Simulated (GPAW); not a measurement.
Ni:

```
Ni
1.0
     0.00000    1.73757    1.73757
     1.73757    0.00000    1.73757
     1.73757    1.73757    0.00000
Ni
1
Direct
  0.00000 0.00000 0.00000
```

```yaml
Program: GPAW 26.7.0
Task: relaxation of cell and atoms
Functional: PBEsol
Dispersion: D3(BJ)+ATM
Potentials_or_basis: PAW data sets generated in the run's folder for this functional
Cutoff: 600 eV
Basis: pw
k_mesh: 13 × 13 × 13
Occupations: fermi-dirac, width 0.05 eV
Spin: collinear spin, ferromagnetic start
Starting_moments: "[1.0] μB"
```

At the start: pressure -4.4 GPa; volume 10.49 Å³/atom.

Problem. Where does the relaxation end?

Solution. Over 3 steps the energy falls by 2.7 meV/atom and the volume is 10.30 Å³/atom (-1.8 %); space group Fm-3m (No. 225, to 0.05 Å); moment 0.63 μB per cell.

Step by step:
```tsv
step	energy change (eV)	largest force (eV/Å)	pressure (GPa)	volume (Å³)
1	0.0000	0.0000	-4.37	10.49
2	-0.0024	0.0000	-1.48	10.36
3	-0.0027	0.0000	0.04	10.30
```

Final structure:
```yaml
crystal:
  lattice:
    - [0.00000, 1.72695, 1.72695]
    - [1.72695, 0.00000, 1.72695]
    - [1.72695, 1.72695, 0.00000]
  atoms:
    - { symbol: Ni, position: [0.00000, 0.00000, 0.00000] }
```

Caveat: each step starts from the last one's moments, so a moment once lost doesn't come back; the stock nickel data set gives pressures a few GPa off other programs; the real-space grid changes only in steps as the cell moves; pairwise dispersion overbinds metals, which lowers pressure and volume.

Cost: the GPAW run behind this took 35 s on one thread of AMD EPYC 9R45 (Zen 5). The host was shared, so the time is rough.
